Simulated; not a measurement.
# Charge transition levels of the Te on the Si site in Si, term by term

Computed with DFT PBE, scalar-relativistic, plane waves, PAW. (420 eV cutoff, 2×2×2 k-mesh, Gaussian smearing of 0.01 eV, collinear spin in charge +1 alone)

Host crystal, relaxed:

```
CELL_PARAMETERS angstrom
0.00000 2.73505 2.73505
2.73505 0.00000 2.73505
2.73505 2.73505 0.00000
ATOMIC_POSITIONS crystal
Si 0.75000 0.75000 0.75000
Si 0.50000 0.50000 0.50000
```

The Te on the Si site was set at (0.750, 0.750, 0.750) of the host cell, in a supercell of 54 sites (1105 Å³), relaxed at fixed cell in each charge q, from a start with the atoms near it displaced at random. The host's Kohn–Sham gap is 0.61 eV and its static dielectric constant 13.0 (mean). For each charge: the supercell's free energy over the neutral one with q electrons exchanged at the valence band top, F(q) − F(0) + qE_v; the image-charge term; and the term that aligns the potential far from the defect with the host's.

Spin-orbit coupling is left out, which matters for the bands and energies of heavy elements.

```csv
q,F(q) − F(0) + qE_v (eV),image charge (eV),alignment (eV)
+2,-1.540,0.620,0.372
+1,-0.830,0.155,0.206
0,0.000,0.000,0.000
```

**Question.** Add the terms and find the levels between neighbouring charges, ε(q/q′) = [A(q′) − A(q)]/(q − q′), with and without the two corrections.

**Answer.** A(q): -0.548 eV for +2, -0.469 eV for +1, 0.000 eV for 0.
```csv
level,corrected (eV over E_v),uncorrected (eV)
(+2/+1),0.08,0.71
(+1/0),0.47,0.83
```

As a check, a point charge in a simple cubic cell of this volume has q²αe²/(2εL) = 0.152 q² eV (e² = 14.40 eV Å, α = 2.837, L = 10.34 Å); the shape of the real cell can change it somewhat. The term grows as q², so it pushes donor levels down and acceptor levels up.

**Question.** Which of these charges is lowest with the Fermi level at the valence band top, at mid-gap and at the conduction band bottom?

**Answer.** The line A(q) + qE_F that lies lowest gives the charge: +2 at E_F = 0.00 eV, +1 at E_F = 0.30 eV, 0 at E_F = 0.61 eV. In charge +1 the cell has partly filled levels, from a carrier spread over the host's bands, a defect level that the small cell broadens into a band, or a degenerate defect level, so the levels beside it are doubtful. Charges beyond those computed could lie lower near the band edges.

**Question.** The neutral defect forms at 1.77 eV with atoms taken from and returned to the elements. What are the formation energies at those three Fermi levels, and what share of sites would hold the defect at 1200 K with E_F at mid-gap, if the host still stood at that temperature?

**Answer.** E_f = E_f(0) + A(q) + qE_F = 1.23, 1.61, 1.77 eV. In the dilute limit the share is exp(−E_f/k_BT) = exp(−1.610/0.1034) = 1.7×10⁻⁷, leaving out degeneracy and vibrational entropy. Both elements stand at their elemental potentials, a limit that the host or competing compounds often put out of reach. The small cell and the narrow Kohn–Sham gap leave errors of tenths of an eV or more, which change the share by orders of magnitude.

Cost: 4 runs of about 30 core-minutes in all, on Intel Xeon Platinum 8488C (Sapphire Rapids) (shared hosts).